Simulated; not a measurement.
All cells below were computed with PBE (plane-wave PAW, no spin polarisation, atoms fixed as given).

**Question.** Which of them gave these results: no gap, pressure 2.4 GPa, largest force 0.00 eV/Å, largest positive Bader charge +1.12 e?
A.
B2W (420 eV, 12×12×11 mesh on the cell that ran, as a rule the primitive one, fermi-dirac 0.0299 eV)
```
W B
1.0
     3.09768    0.00000    0.00000
    -1.54884    2.68267    0.00000
     0.00000    0.00000    3.16167
W B
1 2
Direct
  0.00000 0.00000 0.00000
  0.33330 0.66670 0.50000
  0.66660 0.33330 0.50000
```
B.
Cs2TeI6 (420 eV, 4×4×4 mesh on the cell that ran, as a rule the primitive one, fermi-dirac 0.1 eV)
```cif
data_structure
_symmetry_space_group_name_H-M 'Fm-3m'
_symmetry_Int_Tables_number 225
_cell_length_a 11.7906
_cell_length_b 11.7906
_cell_length_c 11.7906
_cell_angle_alpha 90.000
_cell_angle_beta 90.000
_cell_angle_gamma 90.000
_cell_volume 1639.11
loop_
_atom_site_label
_atom_site_type_symbol
_atom_site_symmetry_multiplicity
_atom_site_Wyckoff_symbol
_atom_site_fract_x
_atom_site_fract_y
_atom_site_fract_z
_atom_site_occupancy
I1 I 24 e 0.25000 0.00000 0.00000 1
Cs1 Cs 8 c 0.25000 0.75000 0.75000 1
Te1 Te 4 a 0.00000 0.00000 0.00000 1
```
C.
Y (420 eV, 10×10×10 mesh on the cell that ran, as a rule the primitive one, fermi-dirac 0.1 eV)
Space group Im-3m (No. 229). a = 4.629 Å, b = 4.629 Å, c = 4.629 Å, α = 90.00°, β = 90.00°, γ = 90.00°
```csv
atom,site,symmetry,x,y,z
Y,2a,m-3m,0.0000,0.0000,0.0000
```

**Answer.** A. The others gave Y: no gap, -8.0 GPa; Cs2TeI6: gap 1.31 eV, 0.8 GPa.

Origins: Y, a known structure type with other elements, at an estimated volume; Cs2TeI6, a database entry at a rescaled volume; B2W, a known structure type with other elements, at an estimated volume. Caveats for one or more cells: many states at the Fermi level without spin polarisation, so a magnetic state may lie lower; no spin-orbit coupling, which can shift this gap by tenths of an eV.

Timing: 3 timed runs behind this took 5.7 s to 1.8 min of wall time each, on one thread (processor not recorded). The program was a development build.
